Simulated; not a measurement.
SrC2 on a mismatched substrate

The calculation used DFT PBEsol, scalar-relativistic, plane waves, PAW. Run with 420 eV cutoff, 8×8×4 k-mesh, Gaussian smearing of 0.02 eV, no spin polarisation.

Reference structure (relaxed):

```xyz
6
Lattice="4.0500 0.0000 0.0000 0.0000 4.0500 0.0000 0.0000 0.0000 6.7443" Properties=species:S:1:pos:R:3 pbc="T T T"
Sr    0.0000    0.0000    0.0000
Sr    2.0250    2.0250    3.3721
C     0.0000    0.0000    2.7421
C     2.0250    2.0250    0.6300
C     2.0250    2.0250    6.1143
C     0.0000    0.0000    4.0022
```

The a-b plane is strained alike in both directions, as on a substrate, while c and the atoms relax within the symmetry that the strain leaves. Stress is positive in compression; energies are free energies at the smearing used, per atom.

```tsv
strain (%)	c (Å)	σ in plane (GPa)	ΔE (meV/atom)
-6.0	6.8109	10.60	62.11
-4.0	6.7882	6.18	25.51
-2.0	6.7661	2.71	5.89
+0.0	6.7443	0.00	0.00
+2.0	6.7233	-2.10	5.11
+4.0	6.7028	-3.69	18.95
+6.0	6.6830	-4.88	39.65
```

Task: Get the biaxial modulus twice, from the stresses and from the energies of the innermost pair.

Result: From stress: M = −Δσ/Δε = (2.71 − (-2.10)) / 0.040 = 120 GPa. Two in-plane directions each store σε/2, so the energy density is Mε²: M = (mean ΔE)/(V ε²) = 5.50 meV / (18.437 Å³ × 0.020²) × 0.16022 GPa Å³/meV = 120 GPa. The two agree.

Task: How well does Mε², with M from the stresses, predict the outermost points?

Result: 49.8 meV predicted against 62.1 computed at -6.0 %; 49.8 meV predicted against 39.6 computed at +6.0 %. Compression costs more than stretching, the usual sign of bonds that stiffen as they shorten.

Task: How does c respond, and up to what thickness can a film with 1 % or 2 % misfit stay coherent on a thick substrate?

Result: c answers with ε_c = −0.16 ε. In an isotropic solid that ratio is 2ν/(1 − ν), so ν = r/(2 + r) = 0.07. A film of thickness h stores Mε²h per area, 12.0 mJ/m² per nm at 1 %. The Matthews–Blakeslee balance for pure edge misfit dislocations, h = b/(8πf(1 + ν)) × (ln(h/b) + 1), with b taken as the in-plane vector a = 4.05 Å, solved by iteration, gives 5.4 nm at f = 1 % and 1.9 nm at 2 %. This is an isotropic estimate in which the moduli cancel; the real Burgers vector, glide system, anisotropy and slow kinetics can shift it by a factor of a few, mostly upward.

Time and hardware: 14 of the runs behind this (inputs of 6 atoms) took 2.8 to 56 s of wall time each (median 17 s), on one thread of AMD EPYC 9R45 (Zen 5) or Arm Neoverse V2. Among them: PBEsol single point, 2.8 s; PBEsol cell relaxation (6 runs), 41 to 56 s each. Launch command: `dft run input.yaml --threads 1 --pin off --max-ram 2560MiB --backend cpu --events-out ev --progress --plain --runs-dir out`. Each time covers all that its run computed. The hosts were shared, and the program was a development build.
